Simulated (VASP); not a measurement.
## BaSr under changes of volume

One of the cells (61.374 Å³/atom); the others are scaled copies at fixed shape and fractional positions:

```xyz
2
Lattice="2.5252 -3.4887 0.0000 2.5252 3.4887 0.0000 0.0000 0.0000 6.9667" Properties=species:S:1:pos:R:3 pbc="T T T"
Ba    0.0000    0.0000    0.0000
Sr    2.5252    0.0000    3.4833
```

The cell comes from a database or a generator and needn't be the stable form of this composition.

* Program: VASP 6.6.1
* Functional: PBE
* Potentials or basis: VASP PAW PBE potentials, release 64 (Ba_sv, Sr_sv)
* Cutoff: 520 eV
* k mesh: 7 × 7 × 4
* Occupations: fermi-dirac, width 0.05 eV
* Spin: no spin polarisation

| volume (Å³/atom) | energy over the lowest point (meV/atom) | pressure (GPa) |
| --- | --- | --- |
| 56.560 | 2.23 | 0.4 |
| 57.764 | 0.25 | 0.1 |
| 58.967 | 0.00 | -0.1 |
| 61.374 | ? | ? |
| 62.577 | 8.26 | -0.6 |
| 63.781 | 13.61 | -0.8 |

What does the run at 61.374 Å³/atom give?

Energy over the lowest point 4.13 meV/atom; pressure -0.5 GPa.

Worked out: A Birch-Murnaghan fit of order 3 (a polynomial in V^(-2/3)) to the other rows has its minimum at 58.54 Å³/atom with B0 = V·E''(V) = 10.6 GPa and B' = 3.3 at fixed shape and positions, which overstates the stiffness. It gives 4.13 meV/atom at 61.374 Å³/atom, against the run's 4.13, and -dE/dV = -0.5 GPa, against -0.5.

Energies are extrapolated to zero smearing.

Time and hardware: 6 timed runs behind this (PBE equation of state; inputs of 2 atoms) took 54 to 94 s of wall time each (median 71 s), on one MPI rank of Intel Xeon Platinum 8488C (Sapphire Rapids). Launch command: `mpirun -np 1 vasp_std > vasp.out`. The hosts were shared, so the times are rough.
